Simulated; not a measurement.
Crystal: Cu2O (Cuprite).

```
Cu O
1.0
     4.26000    0.00000    0.00000
     0.00000    4.26000    0.00000
     0.00000    0.00000    4.26000
Cu O
4 2
Direct
  0.75000 0.25000 0.75000
  0.75000 0.75000 0.25000
  0.25000 0.75000 0.75000
  0.25000 0.25000 0.25000
  0.50000 0.50000 0.50000
  0.00000 0.00000 0.00000
```

```yaml
Program: an electronic-structure code
Task: relaxation of cell and atoms
Functional: SVWN5
Potentials_or_basis: built-in PAW
Cutoff: "420 eV (not typed: the program's choice for these potentials)"
k_mesh: 6 × 6 × 6
Occupations: fermi-dirac, width 0.05 eV
Spin: no spin polarisation
```

At the start: volume 12.88 Å³/atom.

Task: How do energy, volume and symmetry change on relaxing?

Result: It ends after 7 steps and the volume is 12.05 Å³/atom (-6.5 %); space group Pn-3m (No. 224, to 0.05 Å).

The path:
```
step  energy change (eV)  largest force (eV/Å)  volume (Å³)
   1              0.0000                0.0000        77.31
   2             -0.1092                0.0000        74.84
   3             -0.1535                0.0000        72.12
   4             -0.1531                0.0000        72.41
   5             -0.1417                0.0000        72.41
   6             -0.1422                0.0000        72.29
   7             -0.1413                0.0000        72.29
```

Final structure:
```
Cu O
1.0
     4.16578    0.00000    0.00000
     0.00000    4.16578    0.00000
     0.00000    0.00000    4.16578
Cu O
4 2
Direct
  0.75000 0.25000 0.75000
  0.75000 0.75000 0.25000
  0.25000 0.75000 0.75000
  0.25000 0.25000 0.25000
  0.50000 0.50000 0.50000
  0.00000 0.00000 0.00000
```

Caveat: the plane-wave basis is chosen anew once the cell has moved, so the energies of steps on either side of that aren't comparable; the pressure holds a Pulay correction of +0.5 GPa for the finite cutoff; the PAW data sets come from PBE, with cores solved anew for the run's functional, which leaves a small shift of forces and pressure.

The SVWN5 cell relaxation behind this (6 atoms in its input) took 12 s (wall time) on 2 threads of Arm Neoverse V2, with a peak memory of 0.38 GiB. Command: `dft run input.yaml --threads 2 --pin off --max-ram 5120MiB --backend cpu --events-out ev --progress --plain --runs-dir out`. The host was shared with other jobs. The program was a development build.
